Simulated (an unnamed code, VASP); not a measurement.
NiO2 in VASP and in the unnamed code

File INCAR:

```
SYSTEM = NiO2
PREC     = Accurate       ! precision mode
ENCUT    = 520            ! plane-wave cutoff, eV
EDIFF    = 1E-7           ! SCF threshold, eV
ISMEAR   = 1              ! smearing method
SIGMA    = 0.05           ! smearing width, eV
LREAL    = .False.        ! projectors in reciprocal space
LASPH    = .True.         ! aspherical terms in the spheres
NELM     = 150            ! most SCF steps
ALGO     = Normal         ! electronic algorithm
ISIF     = 2              ! what is computed and relaxed
LWAVE    = .False.        ! write WAVECAR
LCHARG   = .True.         ! write CHGCAR
ISPIN    = 2              ! spin polarisation
MAGMOM   = 1 0 0          ! initial moments
LORBIT   = 11             ! projections on sites
LMAXMIX  = 4              ! l up to which the mixer works
LDAU     = .True.         ! DFT+U
LDAUTYPE = 2            
LDAUL    = 2 -1           ! shell
LDAUU    = 6 0            ! U, eV
LDAUJ    = 0 0          
LDAUPRINT= 1            
GGA      = RE             ! functional
IVDW     = 12             ! dispersion correction
LELF     = .True.         ! ELF
LVHAR    = .True.       
NBANDS   = 22             ! bands
```

KPOINTS

```
regular mesh
0
Gamma
  11 11 11
  0 0 0
```

File POSCAR:

```
NiO2
1.0
    1.3436376483      0.7757495579      6.6833548765
   -1.3436376483      0.7757495579      6.6833548765
    0.0000000000     -1.5514991159      6.6833548765
Ni O
1 2
Direct
    0.0000000000      0.0000000000      0.0000000000
    0.3787890000      0.3787890000      0.3787890000
    0.6212110000      0.6212110000      0.6212110000
```

The input input.yaml:

```yaml
crystal:
  lattice:
    - [1.3436376483, 0.7757495579, 6.6833548765]
    - [-1.3436376483, 0.7757495579, 6.6833548765]
    - [0.0, -1.5514991159, 6.6833548765]
  atoms:
    - { symbol: Ni, position: [0.0, 0.0, 0.0], spin: 1.0 }
    - { symbol: O, position: [0.378789, 0.378789, 0.378789] }
    - { symbol: O, position: [0.621211, 0.621211, 0.621211] }
hamiltonian:
  xc: revpbe
  pseudopotentials: { kind: paw, core: small }
  dispersion: d3bj
  hubbard: { sites: [{ species: Ni, l: d, u_eff: 6.0 }], double_counting: fll }
magnetization:
  spin_polarized: true
kpoints:
  mp_grid: { grid: [11, 11, 11] }
scf:
  occupations: { method: methfessel_paxton, width: 0.05 }
output:
  forces: true
  stress: true
  eigenvalues: true
  bader: true
  populations: intrinsic
basis:
  ecutwfc: "40.4 Ry"
```

The cell comes from a database or a generator and needn't be the stable form of this composition.

Alike in both runs: functional revPBE; dispersion D3(BJ); k mesh 11 × 11 × 11; occupations methfessel-paxton of order 1, width 0.05 eV; collinear spin; Hubbard terms Ni d U = 6.0 eV.

```csv
,VASP,unnamed code
version,VASP 6.6.1,unnamed code
potentials or method,"VASP PAW PBE potentials, release 64 (Ni, O)",unnamed-code PAW
plane-wave cutoff (eV),520,550
valence electrons in the cell,22,30
task,single point,atomic charges
```

The unnamed code gave:

| Property | Result |
| --- | --- |
| gap on the k mesh at the Fermi level (eV) | 2.27 |
| least direct gap on the mesh (eV) | 2.38 |
| pressure (GPa) | 23.0 |
| largest component of the traceless stress (GPa) | 6.55 |
| rms of the force components (eV/Å) | 1.167 |
| net moment per atom (μB) | 0.00 |
| dispersion energy (meV/atom) | -259.3 |

Task: Which values does VASP return?

Result: gap on the k mesh at the Fermi level (eV): 2.08; least direct gap on the mesh (eV): 2.19; pressure (GPa): 13.7; largest component of the traceless stress (GPa): 3.25; rms of the force components (eV/Å): 0.769; net moment per atom (μB): 0.00; dispersion energy (meV/atom): -259.3.

The programs project onto different local orbitals, so the same U acts differently. Atom by atom the forces differ by 0.398 eV/Å (rms over components). The two sets of potentials don't hold the same shells in valence.

Caveats: the PAW data sets were made with another functional, which shifts forces and pressure a little (VASP); an odd mesh through Γ misses points on the zone boundary, where band edges often lie (VASP); the magnetic or orbital state may not be the lowest (unnamed code); odd divisions of the mesh miss points on the zone boundary, where band edges often lie, so the gap on the mesh can be too wide (unnamed code); the PAW data sets come from PBE, with cores solved anew for the run's functional, which leaves a small shift of forces and pressure (unnamed code); the starting moments weren't kept (unnamed code). The state reached can hang on the start; a lower one may exist.

Time and hardware:

- unnamed code: 25 s of wall time on 2 threads of an Intel Xeon Platinum 8559C (Emerald Rapids), started by `dft run input.yaml --threads 2 --pin off --max-ram 5120MiB --backend cpu --events-out ev --progress --plain --runs-dir out`.

Each time is that of a single run on a host shared with other jobs, which can slow it. A time includes anything else that the run computed. The unnamed code was a development build. These times show the scale of the cost.
